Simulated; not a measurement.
# Na3ClO: frozen-core PAW against all-electron methods

```
Na Cl O
1.0
     4.49600    0.00000    0.00000
     0.00000    4.49600    0.00000
     0.00000    0.00000    4.49600
Na Cl O
3 1 1
Direct
  0.50000 0.00000 0.00000
  0.00000 0.50000 0.00000
  0.00000 0.00000 0.50000
  0.50000 0.50000 0.50000
  0.00000 0.00000 0.00000
```

Atom numbers follow the list: Na1, Na2, Na3, Cl4, O5.

The cell is COD entry 9007768, as deposited and not checked against the literature; nothing was relaxed.

All numbers are computed: DFT, PBE, PAW with the program's default frozen-core files, scalar-relativistic; DFT, PBE, all-electron PAW with datasets made for the crystal, scalar-relativistic; DFT, PBE, all-electron LAPW, scalar-relativistic.

For PAW: a Γ-centred 5×5×5 k mesh, Fermi–Dirac smearing of 0.03 eV, cutoff 420 eV, no spin polarisation. The crystal-made all-electron datasets (AE datasets) take a cutoff of 280 eV at this cell. LAPW targets a basis error of 1 meV/atom. The runs share mesh, smearing and spin set-up. Plane-wave (PAW) pressures include the program's estimate of the Pulay term.

Stress and pressure are positive in compression.

Levels count from the top of the valence band.

```json
{"quantity": "pressure (GPa)", "PAW": "0.90", "AE datasets": "0.93", "LAPW": "0.93"}
{"quantity": "band gap (eV)", "PAW": "2.129", "AE datasets": "2.131", "LAPW": "2.131"}
{"quantity": "highest filled level at M (eV)", "PAW": "-0.080", "AE datasets": "-0.081", "LAPW": "-0.081"}
{"quantity": "lowest empty level at M (eV)", "PAW": "4.904", "AE datasets": "4.908", "LAPW": "4.908"}
{"quantity": "highest filled level at R (eV)", "PAW": "-0.638", "AE datasets": "-0.640", "LAPW": "-0.640"}
{"quantity": "lowest empty level at R (eV)", "PAW": "6.541", "AE datasets": "6.543", "LAPW": "6.543"}
{"quantity": "highest filled level at X (eV)", "PAW": "-0.114", "AE datasets": "-0.114", "LAPW": "-0.114"}
{"quantity": "lowest empty level at X (eV)", "PAW": "4.485", "AE datasets": "4.488", "LAPW": "4.487"}
{"quantity": "field gradient Vzz at Na1 (10²¹ V/m²)", "PAW": "?", "AE datasets": "?", "LAPW": "–"}
```

Give the missing entry: row "field gradient Vzz at Na1 (10²¹ V/m²)", column "PAW".

-4.44.

Fill in "AE datasets" for the row "field gradient Vzz at Na1 (10²¹ V/m²)".

-4.55.

Time and hardware: 3 timed runs behind this (inputs of 5 atoms) took 4.1 to 8.6 s of wall time each, on 2 threads (processor not recorded). The program was a development build.
